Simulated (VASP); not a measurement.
The numbers below are computed, except where a source is named.
# Does it matter? ELPH_ISMEAR in transport in the constant relaxation-time approximation

In 14 series on 14 materials only this choice changed; each option is compared with the first row's run of the same material. Wanted: conductivity at 300 K within 3 %; Seebeck coefficient at 300 K within 1.5 uV/K.

| ELPH_ISMEAR | Runs | Within half of the tolerance | Further off | No result | Median time against the first row |
|---|---|---|---|---|---|
| -24 | 14 | 14 | 0 | 0 | 1 |
| -15 | 14 | 14 | 0 | 0 | 1.20 |
| 0 | 14 | 12 | 2 | 0 | 0.98 |
| -14 | 5 | 5 | 0 | 0 | 1.07 |
| -1 | 5 | 5 | 0 | 0 | 0.97 |

Times are compared on one kind of processor with the same number of cores, for runs of at least five seconds.

Among the options that agree in at least nine runs of ten, no other saves much time.

Materials: Ag, Al₂Pt, CoO, Cr, Cs, Fe, FeO, HfN, MnO, NiO, NiSi₂, Pd, Rh, Sn.

Cost: 14 timed runs behind this took 7.1 to 97 min of wall time each (median 32 min), on 4 MPI ranks of various AMD EPYC and Intel Xeon processors. Launch command: `mpirun -np 4 vasp_std > vasp.out`. The hosts were shared with other jobs.
